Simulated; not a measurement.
Debugging relaxations under a series of pressures of Ti, space group Fm-3m (unnamed code's Python interface).

`compress_ti.py`
```python
"""Cell of Ti under pressure."""

import dft as az
import numpy as np

SETTINGS = {
    "functional": "pbesol",
    "k_spacing": 0.24,
    "filling": "fermi_dirac",
    "width_ev": 0.1,
}

def edges_and_angles(cell):
    cell = np.asarray(cell)
    a, b, c = np.linalg.norm(cell, axis=1)
    cosines = cell[1] @ cell[2] / (b * c), cell[0] @ cell[2] / (a * c), cell[0] @ cell[1] / (a * b)
    return (a, b, c, *np.degrees(np.arccos(cosines)))

xtal = (
    az.Lattice.of((0.0, 2.03, 2.03), (2.03, 0.0, 2.03), (2.03, 2.03, 0.0))
    .atom("Ti", (0.0, 0.0, 0.0))
)

model = xtal.calculation()
model = model.functional(SETTINGS["functional"])
model = model.pseudopotentials("paw")
model = model.basis(21 * az.Ha)
model = model.kpoints(spacing=SETTINGS["k_spacing"])
model = model.occupations(SETTINGS["filling"], width=SETTINGS["width_ev"])

# H = F + PV, with 1 GPa A^3 = 1/160.21766 eV
rows = []
for pressure in [0, 2, 4, 6, 8]:
    outcome = model.relax(cell=True, pressure=pressure, force_tolerance=0.005, max_steps=30, fmax=0.05).run()
    cell = outcome.lattice.cell_ang
    n_atoms = len(outcome.lattice.sites)
    volume = abs(np.linalg.det(cell)) / n_atoms
    enthalpy = outcome.report["free_energy_ev"] / n_atoms + pressure * volume / 160.21766
    rows.append((pressure, volume, enthalpy, *edges_and_angles(cell)))
    print(f"{pressure} GPa done: {volume:.4f} A^3/atom")

print(" P (GPa)  V (A^3/atom)  H (eV/atom)     a       b       c")
for row in rows:
    print("{:8.1f} {:12.4f} {:14.5f} {:7.4f} {:7.4f} {:7.4f}".format(*row[:6]))
p, v = np.array([row[0] for row in rows], float), np.array([row[1] for row in rows])
print("mean bulk modulus between rows (GPa):", np.round(-np.diff(p) / np.diff(np.log(v)), 1))
```

Running `python compress_ti.py` prints:
```text
Traceback (most recent call last):
  File "compress_ti.py", line 34, in <module>
    outcome = model.relax(cell=True, pressure=pressure, force_tolerance=0.005, max_steps=30, fmax=0.05).run()
              ~~~~~~~~~~~^^^^^^^^^^^^^^^^^^^^^^^^^^^^^^^^^^^^^^^^^^^^^^^^^^^^^^^^^^^^^^^^^^^^^^^^^^^^^^
TypeError: RelaxStep.relax() got an unexpected keyword argument 'fmax'
```

What is wrong, and how is it mended?

The fault: the step has no keyword fmax; its name for that setting is force_tolerance, and without it the default holds. The correction:

```diff
--- before
+++ after
@@ -33,3 +33,3 @@
 for pressure in [0, 2, 4, 6, 8]:
-    outcome = model.relax(cell=True, pressure=pressure, force_tolerance=0.005, max_steps=30, fmax=0.05).run()
+    outcome = model.relax(cell=True, pressure=pressure, force_tolerance=0.005, max_steps=30).run()
     cell = outcome.lattice.cell_ang
```

The mended script runs so:

`python compress_ti.py` gives:
```text
0 GPa done: 16.7184 A^3/atom
2 GPa done: 16.4397 A^3/atom
4 GPa done: 16.1707 A^3/atom
6 GPa done: 15.9247 A^3/atom
8 GPa done: 15.6953 A^3/atom
 P (GPa)  V (A^3/atom)  H (eV/atom)     a       b       c
     0.0      16.7184    -2473.86832  2.8701  2.8701  2.8701
     2.0      16.4397    -2473.66141  2.8541  2.8541  2.8541
     4.0      16.1707    -2473.45792  2.8385  2.8385  2.8385
     6.0      15.9247    -2473.25762  2.8240  2.8240  2.8240
     8.0      15.6953    -2473.06030  2.8104  2.8104  2.8104
mean bulk modulus between rows (GPa): [119.  121.2 130.5 137.8]
```

Notes:
- Total energies depend on the potentials; only differences at equal settings carry meaning.
- No spin polarisation was allowed.
- At a fixed pressure a relaxation lowers the enthalpy F + PV, while F alone can rise.
- The mesh is modest for a metal, so energies can be off by several to tens of meV an atom and pressures by half a GPa or more; differences at equal mesh fare better.
- This isn't the structure that Ti takes at ambient conditions.
- Symmetry holds the cell in this phase, whether or not it is the stable one at each pressure.
- Wall time of the script: 20 s on 1 thread of Arm Neoverse V2, on a shared host, peak memory 0.38 GiB.
